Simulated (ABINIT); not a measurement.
Crystal: BaF2 (Frankdicksonite).

```
CELL_PARAMETERS angstrom
0.00000 3.10005 3.10005
3.10005 0.00000 3.10005
3.10005 3.10005 0.00000
ATOMIC_POSITIONS crystal
Ba 0.00000 0.00000 0.00000
F 0.75000 0.75000 0.75000
F 0.25000 0.25000 0.25000
```

Base run:

* Program: ABINIT 10.8.3 (patched build)
* Functional: LDA
* Potentials or basis: PseudoDojo NC SR LDA v0.4 stringent
* Cutoff: 1143 eV
* k mesh: 8 × 8 × 8
* Occupations: fermi-dirac, width 0.05 eV
* Spin: no spin polarisation

Its results: band gap on the k mesh 6.43 eV, indirect (least direct gap 6.53 eV); pressure -4.2 GPa.

**Question.** After a change of settings the same cell gave: band gap on the k mesh 6.39 eV, indirect (least direct gap 6.48 eV); pressure -3.7 GPa. Which change was it?
A. functional from LDA to RPBE; potentials or basis from PseudoDojo NC SR LDA v0.4 stringent to JTH PAW PBE v2.0; cutoff from 1143 eV to 626 eV
B. functional from LDA to SOGGA; potentials or basis from PseudoDojo NC SR LDA v0.4 stringent to JTH PAW PBE v2.0; cutoff from 1143 eV to 626 eV
C. potentials or basis from PseudoDojo NC SR LDA v0.4 stringent to JTH PAW LDA v2.0; cutoff from 1143 eV to 626 eV; k mesh from 8 × 8 × 8 to 10 × 10 × 10
D. functional from LDA to PW91; potentials or basis from PseudoDojo NC SR LDA v0.4 stringent to JTH PAW PBE v2.0; cutoff from 1143 eV to 626 eV

**Answer.** C.

Caveats: spin-orbit coupling is left out, which moves the levels of the heavy elements; this set's barium file shifts pressures by 1.5 GPa and gaps by 0.1 eV against other sets (some runs).

Run times: 6 timed runs behind this (inputs of 3 atoms) took 50 s to 5 min of wall time each (median 1.9 min), on one thread of Arm Neoverse V1. For example: LDA single point, 50 s; SOGGA band structure, 1.7 min; PW91 band structure, 1.8 min; RPBE band structure, 2 min; LDA band structure, 4.9 min. Launch command: `abinit run.abi > log 2>&1`. The times give a sense of scale, and aren't a controlled comparison. The hosts were shared with other jobs.
